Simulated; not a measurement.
A relaxation computed with an electronic-structure code, from input to last step.

```yaml
crystal:
  lattice:
    - [3.6244267626, 0.0, 0.0]
    - [0.0, 3.6244267626, 0.0]
    - [0.0, 0.0, 8.2114740091]
  atoms:
    - { symbol: Nb, position: [0.5, 0.0, 0.2522897271] }
    - { symbol: Nb, position: [0.0, 0.5, 0.7477102729] }
    - { symbol: Si, position: [0.0, 0.0, 0.0] }
    - { symbol: Si, position: [0.5, 0.5, 0.0] }
    - { symbol: As, position: [0.5, 0.0, 0.6145700568] }
    - { symbol: As, position: [0.0, 0.5, 0.3854299432] }
basis:
  ecutwfc: 420
kpoints:
  mp_grid: { grid: [10, 10, 6] }
hamiltonian:
  xc: pbe
scf:
  occupations: { method: gaussian, width: 0.1 }
output:
  forces: true
  stress: true
  eigenvalues: true
relax:
  adjacent_minimum: "off"
  f_tol: 0.01
  max_steps: 30
  cell: { stress_tol: 0.1, fix: [volume] }
```

```bash
dft run input.yaml --threads 1 --pin off --max-ram 2560MiB --backend cpu --events-out ev --progress --plain --runs-dir out
```

All numbers below come from an electronic-structure code, DFT PBE, scalar-relativistic, plane waves, PAW.

The volume is held at 1.1 times that of the relaxed cell.

Of 4 frames 3 are shown, positions in Å and forces in eV/Å; the SCF threshold varies from step to step. Steps run on the plane waves of an earlier cell, with a Pulay correction in the pressure. The basis is chosen afresh for the last frame, the zero of the energies, and at times for earlier ones too; energy and pressure step there, also at an unchanged geometry.

```xyz
6
Lattice="3.6244 0.0000 0.0000 0.0000 3.6244 0.0000 0.0000 0.0000 8.2115" Properties=species:S:1:pos:R:3:forces:R:3 pbc="T T T" step=1 free_energy_over_end_meV_per_atom=0.52 pressure_GPa=-11.74
Nb    1.8122    0.0000    2.0717    0.0000    0.0000   -0.0982
Nb    0.0000    1.8122    6.1398    0.0000    0.0000    0.0982
Si    0.0000    0.0000    0.0000    0.0000    0.0000    0.0000
Si    1.8122    1.8122    0.0000    0.0000    0.0000    0.0000
As    1.8122    0.0000    5.0465    0.0000    0.0000    0.0892
As    0.0000    1.8122    3.1649    0.0000    0.0000   -0.0892
6
Lattice="3.6260 0.0000 0.0000 0.0000 3.6260 0.0000 0.0000 0.0000 8.2045" Properties=species:S:1:pos:R:3:forces:R:3 pbc="T T T" step=2 free_energy_over_end_meV_per_atom=0.50 pressure_GPa=-11.23
Nb    1.8130    0.0000    2.0488    0.0000    0.0000    0.0940
Nb    0.0000    1.8130    6.1557    0.0000    0.0000   -0.0940
Si    0.0000    0.0000    0.0000    0.0000    0.0000    0.0000
Si    1.8130    1.8130    0.0000    0.0000    0.0000    0.0000
As    1.8130    0.0000    5.0825    0.0000    0.0000   -0.0750
As    0.0000    1.8130    3.1220    0.0000    0.0000    0.0750
6
Lattice="3.6210 0.0000 0.0000 0.0000 3.6210 0.0000 0.0000 0.0000 8.2269" Properties=species:S:1:pos:R:3:forces:R:3 pbc="T T T" step=4 free_energy_over_end_meV_per_atom=0.00 pressure_GPa=-11.45
Nb    1.8105    0.0000    2.0616    0.0000    0.0000    0.0095
Nb    0.0000    1.8105    6.1653    0.0000    0.0000   -0.0095
Si    0.0000    0.0000    0.0000    0.0000    0.0000    0.0000
Si    1.8105    1.8105    0.0000    0.0000    0.0000    0.0000
As    1.8105    0.0000    5.0789    0.0000    0.0000    0.0008
As    0.0000    1.8105    3.1481    0.0000    0.0000   -0.0008
```

Timing: the PBE fixed-volume relaxation behind this (6 atoms in its input) took 32 s of wall time on one thread (processor not recorded). The program was a development build.
